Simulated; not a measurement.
## Al$_{2}$O$_{3}$: random displacements

All numbers below come from an electronic-structure code, DFT PBE, scalar-relativistic, plane waves, PAW. The runs took a 420 eV cutoff, a Γ-centred 6×6×6 mesh and Gaussian smearing (0.05 eV). No spin polarisation. Energies are free energies at this smearing, counted from the undisturbed cell; pressure is positive in compression.

The undisturbed cell (relaxed at this level):

```yaml
crystal:
  lattice:
    - [2.40435, 1.38815, 4.37448]
    - [-2.40435, 1.38815, 4.37448]
    - [0.00000, -2.77631, 4.37448]
  atoms:
    - { symbol: Al, position: [0.85215, 0.85215, 0.85215] }
    - { symbol: Al, position: [0.64785, 0.64785, 0.64785] }
    - { symbol: Al, position: [0.14785, 0.14785, 0.14785] }
    - { symbol: Al, position: [0.35215, 0.35215, 0.35215] }
    - { symbol: O, position: [0.05618, 0.44382, 0.75000] }
    - { symbol: O, position: [0.75000, 0.05618, 0.44382] }
    - { symbol: O, position: [0.44382, 0.75000, 0.05618] }
    - { symbol: O, position: [0.94382, 0.55618, 0.25000] }
    - { symbol: O, position: [0.25000, 0.94382, 0.55618] }
    - { symbol: O, position: [0.55618, 0.25000, 0.94382] }
```

The atoms are displaced (Å, in the unstrained cell):

| atom | ux | uy | uz |
| --- | --- | --- | --- |
| Al1 | 0.461 | 0.271 | 0.067 |
| Al2 | -0.093 | -0.442 | -0.189 |
| Al3 | -0.354 | 0.492 | -0.209 |
| Al4 | -0.286 | -0.230 | -0.106 |
| O5 | -0.118 | -0.100 | -0.215 |
| O6 | -0.241 | 0.346 | -0.098 |
| O7 | 0.364 | 0.162 | 0.494 |
| O8 | 0.315 | -0.244 | 0.510 |
| O9 | -0.217 | -0.225 | -0.273 |
| O10 | 0.169 | -0.029 | 0.019 |

Strain (Voigt, engineering shear): (-0.0105, 0.0395, 0.0566, -0.0353, 0.0045, -0.0319).

Task: What are the energy change, the stress and the forces?

Result: ΔE = 4126.5 meV/atom; stress (xx, yy, zz, yz, xz, xy; compression positive) (101.69, 149.97, 116.35, 39.78, 65.09, -22.60) GPa; gap on the mesh 0.10 eV.
| atom | Fx (eV/Å) | Fy | Fz |
| --- | --- | --- | --- |
| Al1 | -12.22 | -67.22 | -35.54 |
| Al2 | 0.22 | 5.16 | 3.71 |
| Al3 | 12.35 | -16.21 | 7.95 |
| Al4 | 61.88 | 2.15 | 51.03 |
| O5 | -3.86 | 8.72 | -5.00 |
| O6 | 0.54 | -1.53 | 0.18 |
| O7 | -4.02 | -0.57 | -2.41 |
| O8 | -60.50 | 4.42 | -54.78 |
| O9 | 7.98 | 66.46 | 36.95 |
| O10 | -2.37 | -1.38 | -2.09 |

Cost: 1 run of about 0.54 core-minutes, on Arm Neoverse V2 (shared hosts).